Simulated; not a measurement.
**ZnS (P6_3mc): a single-point run**

Wanted: a converged single-point run for ZnS (P6_3mc), and a check of what comes out. The structure is shown as the input types it.

Method: DFT r2SCAN, scalar-relativistic, plane waves, PAW.

2 further runs of the same task are left out: 2 that didn't finish. Runs told in other sessions of the task aren't counted.

## 1. The starting structure

The structure is hexagonal, space group P6_3mc (No. 186). Conventional cell: a = 3.806 Å, b = 3.806 Å, c = 6.246 Å, α = 90.00°, β = 90.00°, γ = 120.00°. Zn (site symmetry 3m) has 4 S at 2.33 to 2.34 Å in its first shell of neighbours. S (site symmetry 3m) is surrounded by 4 Zn at 2.33 to 2.34 Å.

Coordinates:

```xyz
4
Lattice="3.8057 0.0000 0.0000 -1.9029 3.2959 0.0000 0.0000 0.0000 6.2464" Properties=species:S:1:pos:R:3 pbc="T T T"
Zn    0.0000    2.1972    0.0332
Zn    1.9029    1.0986    3.1564
S     0.0000    2.1972    2.3716
S     1.9029    1.0986    5.4948
```

## 2. The run

The input, input.yaml:

```yaml
crystal:
  lattice:
    - [3.805725102616, 0.0, 0.0]
    - [-1.902862551308, 3.295854618686, 0.0]
    - [0.0, 0.0, 6.2463626872]
  atoms:
    - { symbol: Zn, position: [0.3333333333333, 0.6666666666667, 0.0053219573] }
    - { symbol: Zn, position: [0.6666666666667, 0.3333333333333, 0.5053219573] }
    - { symbol: S, position: [0.3333333333333, 0.6666666666667, 0.3796780427] }
    - { symbol: S, position: [0.6666666666667, 0.3333333333333, 0.8796780427] }
basis:
  ecutwfc: 500
  ecutrho_ratio: 4
kpoints:
  mp_grid: { grid: [8, 8, 4] }
hamiltonian:
  xc: r2scan
scf:
  occupations: { method: fermi_dirac, width: 2.0 }
  max_iter: 60
output:
  forces: true
  stress: true
```

The run is started by

```sh
> dft run input.yaml --threads 4 --pin off --max-ram 7168MiB --backend cpu --events-out ev --progress --plain --runs-dir out
```

**Question.** How will this run end, and is anything wrong with its input?

The program finished normally. Convergence says nothing about whether the input makes sense.

The suspect setting: scf.occupations.method is fermi_dirac; scf.occupations.width is 2.0. A smearing this wide moves electrons out of filled levels into empty ones. A Fermi-Dirac width of 2 eV is an electron temperature of 23200 K.

To check: set scf.occupations.method to gaussian and scf.occupations.width to 0.05.

Time and hardware: of two timed runs behind this (inputs of 4 atoms), the shorter took 6.7 s of wall time and the longer 25 s, on 4 threads of Arm Neoverse V2. Among them: r2SCAN single point, 25 s. The hosts were shared with other jobs. The program was a development build.
